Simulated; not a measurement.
# CrSBr (Pmmn): a series of runs, part 3 of 3

Earlier steps stand in the parts before.

**4. Band structure, BLYP, collinear spin, ferromagnetic start**

Input file input.yaml:

```yaml
crystal:
  lattice:
    - [3.54045614, 0.0, 0.0]
    - [0.0, 4.75547185, 0.0]
    - [0.0, 0.0, 8.39404235]
  atoms:
    - { symbol: Br, position: [0.5, 0.5, 0.33404214] }
    - { symbol: Br, position: [0.0, 0.0, 0.66595786] }
    - { symbol: Cr, position: [0.0, 0.5, 0.1212566], spin: 3.0 }
    - { symbol: Cr, position: [0.5, 0.0, 0.8787434], spin: 3.0 }
    - { symbol: S, position: [0.0, 0.0, 0.07049857] }
    - { symbol: S, position: [0.5, 0.5, 0.92950143] }
hamiltonian:
  xc: blyp
  pseudopotentials: { kind: paw }
magnetization:
  spin_polarized: true
kpoints:
  mp_grid: { grid: [8, 6, 3] }
  band_path:
    path:
      - [[0.0, 0.0, 0.0], [0.5, 0.0, 0.0], [0.5, 0.5, 0.0], [0.0, 0.5, 0.0], [0.0, 0.0, 0.0], [0.0, 0.0, 0.5], [0.5, 0.0, 0.5], [0.5, 0.5, 0.5], [0.0, 0.5, 0.5], [0.0, 0.0, 0.5]]
      - [[0.0, 0.5, 0.0], [0.0, 0.5, 0.5]]
      - [[0.5, 0.0, 0.5], [0.5, 0.0, 0.0]]
      - [[0.5, 0.5, 0.0], [0.5, 0.5, 0.5]]
    npoints: 14
scf:
  occupations: { method: fermi_dirac, width: 0.05 }
  n_extra_bands: 15
output:
  forces: true
  stress: true
  eigenvalues: true
  fatbands: true
```

Potentials or basis: built-in PAW.

Started as:

```sh
dft run input.yaml --threads 2 --pin off --max-ram 5632MiB --backend cpu --events-out ev --progress --plain --runs-dir out
```

Standard output:

```text
Warning: RAYON_NUM_THREADS=2 ignored (pool sized by the plan → 2); use --threads N
scf.n_extra_bands = 15 over 27 filled bands (N_el = 54.0): the run solves 42 bands
[... 97 lines left out ...]
  k-point 0 ↑: bands = ["-66.7396", "-66.7384", "-38.1940", "-38.1839", "-38.1588", "-38.1513", "-38.1334", "-38.1286", "-9.0870", "-8.8103", "-7.6506", "-6.0791", "0.6658", "1.0904", "1.6618", "2.3283", "2.9251", "3.0661", "3.2096", "3.2145", "3.8016", "4.3324", "4.3533", "4.6121", "4.7870", "4.8250", "4.9904", "5.2146", "5.6648", "5.7537", "6.5043", "6.5415", "7.8027", "7.9184", "10.8045", "10.9233", "12.7666", "13.4591", "13.6230", "14.1610", "14.6017", "15.4399"]
  k-point 1 ↑: bands = ["-66.7396", "-66.7384", "-38.1940", "-38.1839", "-38.1588", "-38.1513", "-38.1334", "-38.1286", "-9.0257", "-8.8886", "-7.6314", "-6.0790", "0.6679", "0.9386", "1.8860", "2.3344", "2.8897", "2.9535", "3.3405", "3.3789", "3.8759", "4.0336", "4.3324", "4.6442", "4.7865", "4.8249", "4.9109", "5.1451", "5.4922", "5.9166", "6.4198", "6.6245", "7.8459", "7.9088", "11.1485", "11.4758", "12.6253", "12.9867", "13.7417", "13.7561", "14.3239", "15.2187"]
  k-point 2 ↑: bands = ["-66.7395", "-66.7384", "-38.1937", "-38.1851", "-38.1580", "-38.1516", "-38.1331", "-38.1289", "-9.0511", "-8.8148", "-7.5548", "-6.1746", "0.4144", "1.3588", "1.5533", "2.3425", "2.8613", "3.0107", "3.0532", "3.2610", "3.7965", "4.1867", "4.2020", "4.3191", "4.7228", "4.9269", "5.1269", "5.3239", "5.3347", "5.4013", "6.9742", "7.4911", "7.8465", "7.9688", "11.2111", "11.2547", "12.9760", "13.0023", "13.1255", "14.1487", "15.0350", "15.3064"]
  k-point 39 ↓: bands = ["-63.7994", "-63.7994", "-35.3343", "-35.3343", "-35.3082", "-35.3082", "-35.2743", "-35.2743", "-8.4856", "-8.4856", "-6.4802", "-6.4802", "0.3417", "0.3417", "1.9071", "1.9071", "2.6587", "2.6587", "3.0140", "3.0140", "3.2782", "3.2782", "4.1257", "4.1257", "7.4826", "7.4826", "7.9696", "7.9696", "8.0670", "8.0670", "9.1967", "9.1967", "9.4069", "9.4069", "12.5788", "12.5788", "13.3036", "13.3036", "14.3289", "14.3289", "14.9130", "14.9130"]
```

bands.tsv:

```text
[... 199 lines left out ...]
```

It took 19 s on 2 threads of AMD EPYC 9R45 (Zen 5), shared host; peak memory 1.1 GiB.

What came out:

* Free energy: -14176.8496 eV
* Pressure: 3.8 GPa
* Largest force: 0.344 eV/Å
* Band gap on the k mesh: 0.50 eV, direct
* Band gap along the path: 0.46 eV, direct
* Net moment: 6.00 μB per cell
* Absolute moment: 6.48 μB per cell
* Site moments: Br +0.02; Cr +2.69; S -0.07 μB

Forces on the atoms (eV/Å):
```
Br   0.000  0.000  0.344
Br   0.000  0.000 -0.344
Cr   0.000  0.000  0.051
Cr   0.000  0.000 -0.051
S    0.000  0.000  0.097
S    0.000  0.000 -0.097
```

Stress tensor (GPa, compression positive):
```
4.34 0.00 0.00
0.00 3.38 0.00
0.00 0.00 3.70
```

Levels at the corners of the path, in eV from the valence-band top:
Spin up:
| point | band 27 | band 28 | band 29 | band 30 | band 31 | band 32 | band 33 | band 34 |
| --- | --- | --- | --- | --- | --- | --- | --- | --- |
| Γ | -0.96 | -0.73 | -0.28 | -0.19 | 0.56 | 0.59 | 1.86 | 1.97 |
| X | -0.88 | -0.88 | -0.55 | -0.55 | 0.49 | 0.49 | 1.83 | 1.83 |
| S | -0.87 | -0.87 | -0.57 | -0.57 | 1.97 | 1.97 | 2.44 | 2.44 |
| Y | -0.59 | -0.59 | -0.48 | -0.48 | 2.11 | 2.11 | 2.41 | 2.41 |
| Γ | -0.96 | -0.73 | -0.28 | -0.19 | 0.56 | 0.59 | 1.86 | 1.97 |
| Z | -1.06 | -0.83 | -0.49 | 0.00 | 0.46 | 0.69 | 1.92 | 1.95 |
| U | -0.88 | -0.88 | -0.53 | -0.53 | 0.50 | 0.50 | 1.83 | 1.83 |
| R | -0.89 | -0.89 | -0.61 | -0.61 | 1.88 | 1.88 | 2.37 | 2.37 |
| T | -0.59 | -0.59 | -0.58 | -0.58 | 2.10 | 2.10 | 2.33 | 2.33 |
| Z | -1.06 | -0.83 | -0.49 | 0.00 | 0.46 | 0.69 | 1.92 | 1.95 |
| Y | -0.59 | -0.59 | -0.48 | -0.48 | 2.11 | 2.11 | 2.41 | 2.41 |
| T | -0.59 | -0.59 | -0.58 | -0.58 | 2.10 | 2.10 | 2.33 | 2.33 |
| U | -0.88 | -0.88 | -0.53 | -0.53 | 0.50 | 0.50 | 1.83 | 1.83 |
| X | -0.88 | -0.88 | -0.55 | -0.55 | 0.49 | 0.49 | 1.83 | 1.83 |
| S | -0.87 | -0.87 | -0.57 | -0.57 | 1.97 | 1.97 | 2.44 | 2.44 |
| R | -0.89 | -0.89 | -0.61 | -0.61 | 1.88 | 1.88 | 2.37 | 2.37 |
Spin down:
| point | band 21 | band 22 | band 23 | band 24 | band 25 | band 26 | band 27 | band 28 |
| --- | --- | --- | --- | --- | --- | --- | --- | --- |
| Γ | -2.06 | -1.25 | -0.76 | -0.68 | 1.08 | 1.12 | 1.19 | 1.92 |
| X | -2.09 | -2.09 | -1.81 | -1.81 | 1.33 | 1.33 | 1.70 | 1.70 |
| S | -2.59 | -2.59 | -1.89 | -1.89 | 1.56 | 1.56 | 2.07 | 2.07 |
| Y | -1.72 | -1.72 | -1.66 | -1.66 | 1.13 | 1.13 | 1.86 | 1.86 |
| Γ | -2.06 | -1.25 | -0.76 | -0.68 | 1.08 | 1.12 | 1.19 | 1.92 |
| Z | -1.95 | -1.89 | -0.85 | -0.75 | 1.12 | 1.13 | 1.18 | 1.92 |
| U | -2.11 | -2.11 | -1.82 | -1.82 | 1.37 | 1.37 | 1.73 | 1.73 |
| R | -2.70 | -2.70 | -1.80 | -1.80 | 1.53 | 1.53 | 2.01 | 2.01 |
| T | -1.71 | -1.71 | -1.14 | -1.14 | 1.12 | 1.12 | 1.85 | 1.85 |
| Z | -1.95 | -1.89 | -0.85 | -0.75 | 1.12 | 1.13 | 1.18 | 1.92 |
| Y | -1.72 | -1.72 | -1.66 | -1.66 | 1.13 | 1.13 | 1.86 | 1.86 |
| T | -1.71 | -1.71 | -1.14 | -1.14 | 1.12 | 1.12 | 1.85 | 1.85 |
| U | -2.11 | -2.11 | -1.82 | -1.82 | 1.37 | 1.37 | 1.73 | 1.73 |
| X | -2.09 | -2.09 | -1.81 | -1.81 | 1.33 | 1.33 | 1.70 | 1.70 |
| S | -2.59 | -2.59 | -1.89 | -1.89 | 1.56 | 1.56 | 2.07 | 2.07 |
| R | -2.70 | -2.70 | -1.80 | -1.80 | 1.53 | 1.53 | 2.01 | 2.01 |

Caveat: only a ferromagnetic start was run, and an antiferromagnetic order may lie lower in energy; the PAW data sets come from PBE, with cores solved anew for the run's functional, which leaves a small shift of forces and pressure.

**5. Summary**

```tsv
level	spin	k mesh	cutoff (eV)	gap on the mesh (eV)	pressure (GPa)	moment (μB)	largest force (eV/Å)
r2SCAN	collinear, ferromagnetic start	8 × 6 × 3	500	1.01	0.0	6.00	0.01
r2SCAN	non-collinear, ferromagnetic start, SOC	6 × 5 × 3	500	1.00	0.0	6.00	-
BLYP	collinear, ferromagnetic start	8 × 6 × 3	420	0.50	3.8	6.00	0.34
```

Alike in all rows: task band structure; potentials or basis built-in PAW; cell as given; smearing fermi-dirac 0.05 eV.

The pressure there spans 0.0 GPa (r2SCAN) to 3.8 GPa (BLYP); a positive pressure means that this level wants a larger cell, a negative one a smaller.

Caveats: the PAW data sets come from PBE, with cores solved anew for the run's functional, which leaves a small shift of forces and pressure; the magnetic or orbital state may not be the lowest (some runs).

Absolute energies hang on the potentials; compare differences alone.

**6. Against experiment**

Step 2. A measured gap of CrSBr is 1.5 eV (quoted in “Large Exciton Binding Energy in the Bulk van der Waals Magnet CrSBr”, 2024, arxiv:2403.13897); the calculated 0.99 eV misses it by -0.51 eV. Spin-orbit coupling on Br is left out. The value is that of r2SCAN, without temperature or zero-point motion. The run's magnetic order (collinear spin, ferromagnetic start) needn't be the measured crystal's. The cell is a database's relaxed one, not the measured one, which moves gaps too.

Step 3. Measured gap of CrSBr: 1.5 eV (quoted in “Large Exciton Binding Energy in the Bulk van der Waals Magnet CrSBr”, 2024, arxiv:2403.13897). This calculation gives 0.98 eV (-0.52 eV). The value is that of r2SCAN, without temperature or zero-point motion. The run's magnetic order (non-collinear spin, ferromagnetic start, spin-orbit coupling) needn't be the measured crystal's. The cell is a database's relaxed one, not the measured one, which moves gaps too.

Step 4. Measured gap of CrSBr: 1.5 eV (quoted in “Large Exciton Binding Energy in the Bulk van der Waals Magnet CrSBr”, 2024, arxiv:2403.13897). This calculation gives 0.46 eV (-1.04 eV). So large a miss can be the level of theory's own, or it may mean another phase, state or a wrong row. Spin-orbit coupling on Br is left out. The value is that of BLYP, without temperature or zero-point motion. Semilocal functionals fall short of measured gaps as a rule. The run's magnetic order (collinear spin, ferromagnetic start) needn't be the measured crystal's. The cell is a database's relaxed one, not the measured one, which moves gaps too.
